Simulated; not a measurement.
## TiAu: enthalpy against pressure

TiAu, Pm-3m, a = 3.242 Å. The structure is a COD entry; whether it is the stable form wasn't checked. The program: r2SCAN, PAW, 500 eV, Γ-centred 14×14×14 mesh on 2 atoms, Gaussian smearing 0.10 eV; no spin polarisation. Cell and atoms are relaxed at each pressure, and no other structure is tried, so the rows at high pressure may lie past a change of phase. y is the enthalpy over the state at zero pressure; there V0 = 17.036 Å³/atom. The pressures are the targets, met within 0.07 GPa.

| P (GPa) | y (eV/atom) |
| --- | --- |
| -3.0 | -0.3220 |
| 0.0 | 0.0000 |
| 3.0 | 0.3159 |
| 8.0 | 0.8303 |
| 15.0 | 1.5287 |
| 30.0 | ? |
| 60.0 | 5.6036 |

Q: Fit y = c1 P + c2 P² + c3 P³ to the other rows, say what c1 and c2 mean, and predict the missing value.

A: Least squares on the rows shown. y = 0.10625 P − 0.00031487 P² + 1.6768×10⁻⁶ P³. Since dH/dP = V, c1 is V0: 0.10625 eV/GPa × 160.2 = 17.021 Å³ against 17.036; c2 = −V0/(2B0) gives B0 = 169 GPa, where a Birch–Murnaghan fit to the volumes of the same runs (not shown) gives 156 GPa: a cubic over this range folds the higher terms into c2. At P = 30.0 the fit asked for gives 2.9494 eV/atom. The run gave 2.9561 eV/atom, so the fit is 0.0067 eV/atom too low, 0.11 % of the span of the series, against an rms of 0.0003 eV/atom on the fitted rows. With a term in P⁴ added, a fit to the same known rows predicts 2.9590 eV/atom, a smaller miss on the other side.

Spin polarisation was left out, and a magnetic state may lie lower. Spin–orbit coupling is left out, which can shift energies with elements as heavy as these.

Run times: 7 of the runs behind this (inputs of 2 atoms) took 35 to 49 s of wall time each (median 36 s), on one thread of Arm Neoverse V1. For example: r2SCAN cell relaxation, 49 s. Launch command: `dft run input.yaml --threads 1 --pin off --max-ram 2560MiB --backend cpu --events-out ev --progress --plain --runs-dir out`. The hosts were shared, and the program was a development build.
